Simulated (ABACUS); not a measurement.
The system is TaS2.

```
Ta S
1.0
     1.66881    0.96349    6.32841
    -1.66881    0.96349    6.32841
     0.00000   -1.92698    6.32841
Ta S
1 2
Cartesian
  0.0000 0.0000 3.1658
  0.0000 0.0000 7.9443
  0.0000 0.0000 11.0457
```

Measurements of this composition are mostly on another form, of space group No. 194.

```yaml
Program: ABACUS 3.10.1
Task: single point
Functional: PBE
Potentials_or_basis: PseudoDojo NC SR 0.4.1 PBE standard
Cutoff: 1361 eV
Density_cutoff: 5442 eV
Basis: DZP LCAO (the cutoffs set its grid)
k_mesh: 9 × 9 × 9
Occupations: fermi-dirac, width 0.05 eV
Spin: no spin polarisation
```

On this cell: pressure 2.4 GPa; largest force 0.350 eV/Å; band gap on the k mesh none (metal or under the smearing width).

The same run follows on a disturbed copy (atoms moved at random, drawn with an rms of 0.05 Å):

```
Ta S
1.0
     1.66881    0.96349    6.32841
    -1.66881    0.96349    6.32841
     0.00000   -1.92698    6.32841
Ta S
1 2
Cartesian
  -0.0055 -0.0078 3.1638
  0.0318 0.0245 7.9548
  0.0161 -0.0425 11.0409
```

Problem. What does the disturbed cell give?

Solution. The energy (extrapolated to zero smearing) moves by +6.8 meV/atom; pressure 3.2 GPa; largest force 0.663 eV/Å; band gap on the k mesh none (metal or under the smearing width).

Forces on the atoms (eV/Å):
```
Ta   0.437 -0.036  0.109
S   -0.285 -0.197 -0.566
S   -0.152  0.234  0.456
```

Stress tensor (GPa, compression positive):
```
2.20 0.46 0.53
0.46 2.29 1.69
0.53 1.69 4.99
```

Caveats: the atomic orbitals were generated for these runs and aren't a published set; the basis of atomic orbitals isn't converged, which shifts pressures, moduli and gaps.

Time and hardware: of two timed runs behind this (PBE single point; inputs of 3 atoms), the shorter took 16 s of wall time and the longer 23 s, on 4 MPI ranks of Intel Xeon at 2.8 GHz (Skylake/Cascade Lake). Launch command: `OMP_NUM_THREADS=1 mpirun -np 4 abacus > log`. The hosts were shared with other jobs.
